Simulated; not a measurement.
# RbPbCl3 (Pm-3m): equation of state

Aim: energy against volume of RbPbCl3 in PBE, for its equilibrium volume and stiffness.

All numbers are computed with an electronic-structure code; they aren't measurements. Logs are shortened: lines on timing, memory, paths and dates and some standing lists are left out, and cuts for length are marked.

### 1 Starting point

It takes space group Pm-3m (No. 221, cubic). Conventional cell: a = 5.723 Å, b = 5.723 Å, c = 5.723 Å, α = 90.00°, β = 90.00°, γ = 90.00°. Pb (site symmetry m-3m) is surrounded by 6 Cl at 2.86 Å. Rb (site symmetry m-3m) has 12 Cl at 4.05 Å as nearest neighbours. Around Cl (site symmetry 4/mmm) lie 2 Pb at 2.86 Å.

The cell comes from a database or a generator and needn't be the stable form of this composition.

### 2 Single point, PBE, 35.24 Å³/atom (volume scaled by 0.94)

The input, input.yaml:

```yaml
crystal:
  lattice:
    - [5.6062457487, 0.0, 0.0]
    - [0.0, 5.6062457487, 0.0]
    - [0.0, 0.0, 5.6062457487]
  atoms:
    - { symbol: Pb, position: [0.0, 0.0, 0.0] }
    - { symbol: Rb, position: [0.5, 0.5, 0.5] }
    - { symbol: Cl, position: [0.0, 0.0, 0.5] }
    - { symbol: Cl, position: [0.0, 0.5, 0.0] }
    - { symbol: Cl, position: [0.5, 0.0, 0.0] }
hamiltonian:
  xc: pbe
  pseudopotentials: { kind: paw }
kpoints:
  mp_grid: { grid: [5, 5, 5] }
scf:
  occupations: { method: fermi_dirac, width: 0.05 }
output:
  forces: true
  stress: true
  eigenvalues: true
```

Potentials or basis: built-in PAW.

Run with:

```bash
> dft run input.yaml --threads 2 --pin off --max-ram 5120MiB --backend cpu --events-out ev --progress --plain --runs-dir out
```

The program printed:

```text
Warning: RAYON_NUM_THREADS=2 ignored (pool sized by the plan → 2); use --threads N
Engine: dft, x86_64-unknown-linux-gnu
Pseudopotentials: kind: paw
Pseudopotential: Pb, paw, valence charge 14, recommended cutoff 420 eV (normal), Pb.paw
Pseudopotential: Rb, paw, valence charge 9, recommended cutoff 420 eV (normal), Rb.paw
Pseudopotential: Cl, paw, valence charge 7, recommended cutoff 420 eV (normal), Cl.paw
Functional definition: PBE
  parameter kappa = 0.804
  parameter beta = 0.06672455060314922
  exchange = pbe_x(kappa = kappa, mu = beta*pi^2/3)
  correlation = pbe_c(beta = beta)
Crystal: 5 atoms, lattice volume = 176.204 Å³
Basis set: ecut = 420 eV, 3407 PW (Γ), exchange–correlation on 80×80×80 points (8 copies of the dense FFT grid, shifted against one another)
Bands: 27, of which v1, the nominal top of the filled ones, is band 22 counted from 1 (21 counted from 0)
Symmetry: 48 space group operations
Space group: Pm-3m (ITA 221), of the structure as read, at distance tolerance 5.6e-5 Å
k-points: 10 of 125
Non-local potential: Pb, projectors of the file, l = 0: 2, l = 1: 2, l = 2: 2, l = 3: 2
Non-local potential: Rb, projectors of the file, l = 0: 3, l = 1: 2, l = 2: 2
Non-local potential: Cl, projectors of the file, l = 0: 2, l = 1: 2, l = 2: 2
PAW form: soft (Blöchl's): semilocal exchange-correlation on the pseudo side does not see the compensation charge
PAW one-centre angular grid: Pb, 590 points (default); XC on 64 Gauss nodes
PAW one-centre angular grid: Rb, 110 points (default); XC on 64 Gauss nodes
PAW one-centre angular grid: Cl, 110 points (default); XC on 64 Gauss nodes
Initial density: superposition of atomic densities (neutral atoms: chi_scale 0, normalization atom), corrected by the library's trained network
Initial wavefunctions: pseudopotential atomic-orbital guess
Functional: x = pbe(κ = 0.804, μ = 0.2195149727645171), c = pbe(β = 0.06672455060314922)
SCF iter   1: F=—  HF=-18419.601948 eV  |F-HF|=—  |Δ(HF+E_count)|=         —  Δρ=5.39e-4  dr2=3.23e-4  ethr=1.77e-3  ⟨swp⟩=6.9  Hψ=1333  notcnv=0
preconditioner: auto → Resta (q_TF=auto, 2.165 Å⁻¹)  ε∞=2.8  [insulator: Δε(μ)=2.989 eV  Ē_g=13.652 eV  σ=0.050 eV  W_gap=1.00  n_scr=26 (ndim 8)  ℏωp=18.1 eV  f_vac=0.117  D(μ)=0.00/eV (n_scr^D=0)  ε∞_Penn≈2.8]
SCF iter   2: F=—  HF=-18419.601335 eV  |F-HF|=—  |Δ(HF+E_count)|=   6.13e-4  Δρ=2.22e-4  dr2=8.38e-5  ethr=7.33e-7  ⟨swp⟩=2.7  Hψ=662  notcnv=0  defer=4
SCF iter   3: F=—  HF=-18419.601364 eV  |F-HF|=—  |Δ(HF+E_count)|=   2.92e-5  Δρ=1.05e-4  dr2=1.42e-5  ethr=1.90e-7  ⟨swp⟩=2.0  Hψ=464  notcnv=0  defer=4
SCF iter   4: F=—  HF=-18419.601396 eV  |F-HF|=—  |Δ(HF+E_count)|=   3.20e-5  Δρ=3.27e-5  dr2=1.36e-6  ethr=3.22e-8  ⟨swp⟩=2.0  Hψ=470  notcnv=0  defer=4
SCF iter   5: F=—  HF=-18419.601399 eV  |F-HF|=—  |Δ(HF+E_count)|=   2.52e-6  Δρ=8.02e-6  dr2=1.42e-7  ethr=3.08e-9  ⟨swp⟩=2.0  Hψ=399  notcnv=0  defer=4
SCF iter   6: F=-18419.601399 eV  HF=-18419.601399 eV  |F-HF|=5.66e-9  |Δ(HF+E_count)|=   4.63e-8  Δρ=1.40e-6  dr2=3.11e-9  ethr=2.27e-10  ⟨swp⟩=9.7  Hψ=1313  notcnv=0
SCF 1 converged in 6 iterations: F = -18419.601399 eV  dr2 = 3.11e-9
SCF converged after 6 iterations
Free energy (F): -18419.601399 eV
Harris-Foulkes:  -18419.601399 eV  (|F-HF|=5.66e-9)
Internal energy: -18419.601399 eV  (E = F + TS)
E sigma→0 (E₀):  -18419.601399 eV
Fermi energy:    4.436302 eV
--- Per-component energies (eV) ---
  E_band       = -287.364732
  E_kinetic    = 963.013523
  E_local      = -3012.646450  (includes V_loc(G=0)·N_el)
  E_nonlocal   = 608.489360
  E_hartree    = 1073.667926
  E_xc         = -674.423929
  E_vxc        = -637.146216  (∫ρ·V_xc dr)
  E_paw        = -14998.031740  (= ΣΔE_a)
  E_vpaw       = -356.411924  (= ΣTr[D̂ρ^β])
  E_aug_tail   = 0.000318  (compensation charges beyond the density's cutoff)
  E_ewald      = -2379.670406
  E_smearing   = -0.000000  (= −TS)
  E_closure    = 0.000000  (closes the sum)
  Σ components = -18419.601399   (vs F -18419.601399, Δ=0.00e0)
--- Forces (eV/Å), atoms counted from 1 ---
  atom   1  Pb    -0.00000000     0.00000000     0.00000000
  atom   2  Rb     0.00000000     0.00000000     0.00000000
  atom   3  Cl     0.00000000     0.00000000     0.00000000
  atom   4  Cl     0.00000000     0.00000000    -0.00000000
  atom   5  Cl     0.00000000    -0.00000000    -0.00000000
  max |Σ_I F_I| component: 2.77e-30 eV/Å
--- Stress (GPa, compression-positive) ---
        1.339715      -0.000000       0.000000
        0.000000       1.339715       0.000000
        0.000000       0.000000       1.339715
  P = ⅓ Tr σ = 1.3397 GPa (13.397 kbar)
--- Band table (eV; the first three rows and the last of 10) ---
  k-point 0: bands = ["-23.4587", "-13.2584", "-13.2584", "-13.0112", "-13.0112", "-13.0112", "-11.6229", "-10.7441", "-10.7441", "-7.5098", "-7.5098", "-7.5098", "-3.0449", "-1.1458", "-1.1458", "-1.1458", "0.9218", "0.9218", "0.9218", "0.9716", "0.9716", "0.9716", "6.3943", "8.3245", "8.3245", "9.1764", "9.1764"]
  k-point 1: bands = ["-23.4586", "-13.2583", "-13.2228", "-13.0117", "-13.0117", "-13.0112", "-11.5733", "-10.8551", "-10.7434", "-7.5086", "-7.5086", "-7.5074", "-3.5077", "-1.1102", "-1.1102", "-0.3713", "0.8817", "0.8817", "0.8856", "0.9488", "0.9488", "1.0233", "6.7381", "8.4218", "8.6000", "8.7958", "9.1086"]
  k-point 2: bands = ["-23.4584", "-13.2582", "-13.1630", "-13.0126", "-13.0126", "-13.0112", "-11.4202", "-11.1099", "-10.7423", "-7.5066", "-7.5066", "-7.5039", "-3.9553", "-1.0486", "-1.0486", "0.2861", "0.7979", "0.7979", "0.8287", "0.9275", "0.9275", "1.6448", "6.8776", "7.6851", "8.6795", "8.9856", "8.9856"]
  k-point 9: bands = ["-23.4579", "-13.0996", "-13.0996", "-13.0140", "-13.0140", "-13.0139", "-11.2391", "-11.1475", "-11.1475", "-7.5208", "-7.5208", "-7.5175", "-5.3130", "0.2134", "0.2605", "0.2605", "0.5729", "0.5729", "1.2682", "1.2682", "1.3002", "2.9610", "5.9474", "5.9474", "6.1179", "8.0612", "9.5718"]
```

Run time: 1.3 s. Hardware: 2 threads of AMD EPYC 7B13 (Zen 3), shared host; peak memory 0.49 GiB.

Results:

* Free energy: -18419.6014 eV
* Pressure: 1.3 GPa
* Band gap on the k mesh: 2.99 eV, direct

Caveat: odd divisions of the mesh miss points on the zone boundary, where band edges often lie, so the gap on the mesh can be too wide; spin-orbit coupling is left out, which as a rule narrows the gap of such compounds by several tenths of an eV.

### 3 Single point, PBE, 35.99 Å³/atom (volume scaled by 0.96)

Edit input.yaml of step 2 so:

```diff
@@ -2,5 +2,5 @@
   lattice:
-    - [5.6062457487, 0.0, 0.0]
-    - [0.0, 5.6062457487, 0.0]
-    - [0.0, 0.0, 5.6062457487]
+    - [5.6457276534, 0.0, 0.0]
+    - [0.0, 5.6457276534, 0.0]
+    - [0.0, 0.0, 5.6457276534]
   atoms:
```

Potentials or basis: built-in PAW.

Run with:

```bash
> dft run input.yaml --threads 2 --pin off --max-ram 5120MiB --backend cpu --events-out ev --progress --plain --runs-dir out
```

Wall time 1.3 s (2 threads of AMD EPYC 7B13 (Zen 3), shared host); peak memory 0.48 GiB.

Results (log left out):

```yaml
Free_energy: -18419.6261 eV
Pressure: 0.8 GPa
Band_gap_on_the_k_mesh: 3.03 eV, direct
```

Caveat: odd divisions of the mesh miss points on the zone boundary, where band edges often lie, so the gap on the mesh can be too wide; spin-orbit coupling is left out, which as a rule narrows the gap of such compounds by several tenths of an eV.

### 4 Single point, PBE, 36.74 Å³/atom (volume scaled by 0.98)

Edit input.yaml of step 3 so:

```diff
@@ -2,5 +2,5 @@
   lattice:
-    - [5.6457276534, 0.0, 0.0]
-    - [0.0, 5.6457276534, 0.0]
-    - [0.0, 0.0, 5.6457276534]
+    - [5.6846649366, 0.0, 0.0]
+    - [0.0, 5.6846649366, 0.0]
+    - [0.0, 0.0, 5.6846649366]
   atoms:
@@ -22 +22,5 @@
   eigenvalues: true
+  write_density: true
+  write_potential: true
+  elf: true
+  volumetric_format: npy
```

Run with:

```bash
> dft run input.yaml --threads 2 --pin off --max-ram 5120MiB --backend cpu --events-out ev --progress --plain --runs-dir out
```

Wall time 1.7 s (2 threads of AMD EPYC 7B13 (Zen 3), shared host); peak memory 0.49 GiB.

The run converged. Its results:

```yaml
Free_energy: -18419.6384 eV
Pressure: 0.3 GPa
Band_gap_on_the_k_mesh: 3.07 eV, direct
```

Caveat: odd divisions of the mesh miss points on the zone boundary, where band edges often lie, so the gap on the mesh can be too wide; spin-orbit coupling is left out, which as a rule narrows the gap of such compounds by several tenths of an eV.

### 5 Single point, PBE, 37.49 Å³/atom

Edit input.yaml of step 4 so:

```diff
@@ -2,5 +2,5 @@
   lattice:
-    - [5.6846649366, 0.0, 0.0]
-    - [0.0, 5.6846649366, 0.0]
-    - [0.0, 0.0, 5.6846649366]
+    - [5.723076, 0.0, 0.0]
+    - [0.0, 5.723076, 0.0]
+    - [0.0, 0.0, 5.723076]
   atoms:
```

Potentials or basis: built-in PAW.

Run with:

```bash
> dft run input.yaml --threads 2 --pin off --max-ram 5120MiB --backend cpu --events-out ev --progress --plain --runs-dir out
```

The program printed:

```text
Warning: RAYON_NUM_THREADS=2 ignored (pool sized by the plan → 2); use --threads N
[... 10 set-up lines as earlier in the session ...]
Crystal: 5 atoms, lattice volume = 187.451 Å³
Basis set: ecut = 420 eV, 3743 PW (Γ), exchange–correlation on 80×80×80 points (8 copies of the dense FFT grid, shifted against one another)
Bands: 27, of which v1, the nominal top of the filled ones, is band 22 counted from 1 (21 counted from 0)
[... 1 set-up line as earlier in the session ...]
Space group: Pm-3m (ITA 221), of the structure as read, at distance tolerance 5.7e-5 Å
k-points: 10 of 125
[... 4 set-up lines as earlier in the session ...]
[... 23 lines left out ...]
  E_kinetic    = 960.446323
  E_local      = -3086.458518  (includes V_loc(G=0)·N_el)
  E_nonlocal   = 608.257170
  E_hartree    = 1100.491706
  E_xc         = -673.356402
  E_vxc        = -635.695797  (∫ρ·V_xc dr)
  E_paw        = -14997.928198  (= ΣΔE_a)
  E_vpaw       = -356.291849  (= ΣTr[D̂ρ^β])
  E_aug_tail   = 0.000323  (compensation charges beyond the density's cutoff)
  E_ewald      = -2331.092073
  E_smearing   = -0.000000  (= −TS)
  E_closure    = 0.000000  (closes the sum)
  Σ components = -18419.639670   (vs F -18419.639670, Δ=0.00e0)
--- Forces (eV/Å), atoms counted from 1 ---
  atom   1  Pb    -0.00000000     0.00000000     0.00000000
  atom   2  Rb     0.00000000    -0.00000000    -0.00000000
  atom   3  Cl     0.00000000    -0.00000000    -0.00000000
  atom   4  Cl     0.00000000    -0.00000000    -0.00000000
  atom   5  Cl     0.00000000    -0.00000000     0.00000000
  max |Σ_I F_I| component: 1.44e-29 eV/Å
--- Stress (GPa, compression-positive) ---
       -0.164876      -0.000000       0.000000
        0.000000      -0.164876       0.000000
        0.000000       0.000000      -0.164876
  P = ⅓ Tr σ = -0.1649 GPa (-1.649 kbar)
--- Band table (eV; the first three rows and the last of 10) ---
  k-point 0: bands = ["-24.0245", "-13.8454", "-13.8454", "-13.6789", "-13.6789", "-13.6789", "-11.9112", "-11.2129", "-11.2129", "-8.0701", "-8.0701", "-8.0701", "-3.7648", "-1.4115", "-1.4115", "-1.4115", "0.5290", "0.5290", "0.5290", "0.5631", "0.5631", "0.5631", "5.8558", "7.8703", "7.8703", "8.7030", "8.7030"]
  k-point 1: bands = ["-24.0244", "-13.8453", "-13.8203", "-13.6793", "-13.6793", "-13.6789", "-11.8691", "-11.2973", "-11.2123", "-8.0692", "-8.0692", "-8.0686", "-4.1212", "-1.3788", "-1.3788", "-0.7463", "0.4913", "0.4913", "0.4983", "0.5455", "0.5455", "0.5879", "6.1678", "7.7107", "8.1232", "8.1253", "8.3701"]
  k-point 2: bands = ["-24.0243", "-13.8452", "-13.7787", "-13.6798", "-13.6798", "-13.6789", "-11.7466", "-11.4897", "-11.2115", "-8.0679", "-8.0679", "-8.0665", "-4.5077", "-1.3225", "-1.3225", "-0.0626", "0.4139", "0.4139", "0.4500", "0.5303", "0.5303", "1.0436", "6.0906", "7.0817", "8.1182", "8.1632", "8.1632"]
  k-point 9: bands = ["-24.0240", "-13.7385", "-13.7385", "-13.6808", "-13.6808", "-13.6808", "-11.5869", "-11.5154", "-11.5154", "-8.0784", "-8.0784", "-8.0760", "-5.6638", "-0.1175", "-0.0776", "-0.0776", "0.1418", "0.1418", "0.8363", "0.8363", "0.8658", "2.1804", "5.2874", "5.2874", "5.4177", "7.4881", "8.9944"]
```

v_z.tsv:

```text
# z_ang	v_es[eV]	v_tot[eV]
# format = dft-planar-average/11
# xc	pbe
# density_cutoff_ev	1680
# datasets	Pb=:simpson_from_first_knot:soft	Rb=:simpson_from_first_knot:soft	Cl=:simpson_from_first_knot:soft
# lattice	5.723076000	0.000000000	0.000000000
# lattice	0.000000000	5.723076000	0.000000000
# lattice	0.000000000	0.000000000	5.723076000
# sites	5
# site	82	0.000000000	0.000000000	0.000000000
# site	37	2.861538000	2.861538000	2.861538000
# site	17	0.000000000	0.000000000	2.861538000
# site	17	0.000000000	2.861538000	0.000000000
# site	17	2.861538000	0.000000000	0.000000000
0.000000	-4.235287e0	-1.522374e1
0.143077	-3.944404e0	-1.479918e1
0.286154	-3.083264e0	-1.353831e1
0.429231	-1.665359e0	-1.151072e1
0.572308	2.235663e-1	-8.845017e0
0.715384	2.315043e0	-5.906040e0
[... 32 lines left out ...]
5.436922	-3.083264e0	-1.353831e1
5.579999	-3.944404e0	-1.479918e1
```

Wall time 1.8 s (2 threads of AMD EPYC 7B13 (Zen 3), shared host); peak memory 0.49 GiB.

What came out:

* Free energy: -18419.6397 eV
* Pressure: -0.2 GPa
* Band gap on the k mesh: 3.11 eV, direct

Caveat: odd divisions of the mesh miss points on the zone boundary, where band edges often lie, so the gap on the mesh can be too wide; spin-orbit coupling is left out, which as a rule narrows the gap of such compounds by several tenths of an eV.

### 6 Single point, PBE, 38.24 Å³/atom (volume scaled by 1.02)

Edit input.yaml of step 5 so:

```diff
@@ -2,5 +2,5 @@
   lattice:
-    - [5.723076, 0.0, 0.0]
-    - [0.0, 5.723076, 0.0]
-    - [0.0, 0.0, 5.723076]
+    - [5.7609782701, 0.0, 0.0]
+    - [0.0, 5.7609782701, 0.0]
+    - [0.0, 0.0, 5.7609782701]
   atoms:
@@ -22,5 +22 @@
   eigenvalues: true
-  write_density: true
-  write_potential: true
-  elf: true
-  volumetric_format: npy
```

Potentials or basis: built-in PAW.

Run with:

```bash
> dft run input.yaml --threads 2 --pin off --max-ram 5120MiB --backend cpu --events-out ev --progress --plain --runs-dir out
```

It took 1.5 s on 2 threads of AMD EPYC 7B13 (Zen 3), shared host; peak memory 0.49 GiB.

The run converged. Its results:

```yaml
Free_energy: -18419.6311 eV
Pressure: -0.6 GPa
Band_gap_on_the_k_mesh: 3.14 eV, direct
```

Caveat: odd divisions of the mesh miss points on the zone boundary, where band edges often lie, so the gap on the mesh can be too wide; spin-orbit coupling is left out, which as a rule narrows the gap of such compounds by several tenths of an eV.

### 7 Single point, PBE, 38.99 Å³/atom (volume scaled by 1.04)

Edit input.yaml of step 6 so:

```diff
@@ -2,5 +2,5 @@
   lattice:
-    - [5.7609782701, 0.0, 0.0]
-    - [0.0, 5.7609782701, 0.0]
-    - [0.0, 0.0, 5.7609782701]
+    - [5.7983882682, 0.0, 0.0]
+    - [0.0, 5.7983882682, 0.0]
+    - [0.0, 0.0, 5.7983882682]
   atoms:
```

Run with:

```bash
> dft run input.yaml --threads 2 --pin off --max-ram 5120MiB --backend cpu --events-out ev --progress --plain --runs-dir out
```

Wall time 1.4 s (2 threads of AMD EPYC 7B13 (Zen 3), shared host); peak memory 0.5 GiB.

The run converged. Its results:

```
Free energy            : -18419.6136 eV
Pressure               : -0.9 GPa
Band gap on the k mesh : 3.17 eV, direct
```

Caveat: odd divisions of the mesh miss points on the zone boundary, where band edges often lie, so the gap on the mesh can be too wide; spin-orbit coupling is left out, which as a rule narrows the gap of such compounds by several tenths of an eV.

### 8 Single point, PBE, 39.74 Å³/atom (volume scaled by 1.06)

Edit input.yaml of step 7 so:

```diff
@@ -2,5 +2,5 @@
   lattice:
-    - [5.7983882682, 0.0, 0.0]
-    - [0.0, 5.7983882682, 0.0]
-    - [0.0, 0.0, 5.7983882682]
+    - [5.8353216733, 0.0, 0.0]
+    - [0.0, 5.8353216733, 0.0]
+    - [0.0, 0.0, 5.8353216733]
   atoms:
```

Run with:

```bash
> dft run input.yaml --threads 2 --pin off --max-ram 5120MiB --backend cpu --events-out ev --progress --plain --runs-dir out
```

It took 1.4 s on 2 threads of AMD EPYC 7B13 (Zen 3), shared host; peak memory 0.5 GiB.

The run converged. Its results:

```
Free energy            : -18419.5883 eV
Pressure               : -1.2 GPa
Band gap on the k mesh : 3.19 eV, direct
```

Caveat: odd divisions of the mesh miss points on the zone boundary, where band edges often lie, so the gap on the mesh can be too wide; spin-orbit coupling is left out, which as a rule narrows the gap of such compounds by several tenths of an eV.

### 9 Equation of state, PBE

Potentials or basis: built-in PAW.

No new run: the results of the series are fitted here.

What came out:

- Equilibrium volume: 37.20 Å³/atom
- Bulk modulus: 22 GPa
- Pressure derivative of the bulk modulus: 4.6

Energy against volume, from the lowest point:
| volume (Å³/atom) | energy (meV/atom) |
| --- | --- |
| 35.241 | 7.65 |
| 35.991 | 2.72 |
| 36.740 | 0.25 |
| 37.490 | 0.00 |
| 38.240 | 1.72 |
| 38.990 | 5.21 |
| 39.740 | 10.27 |
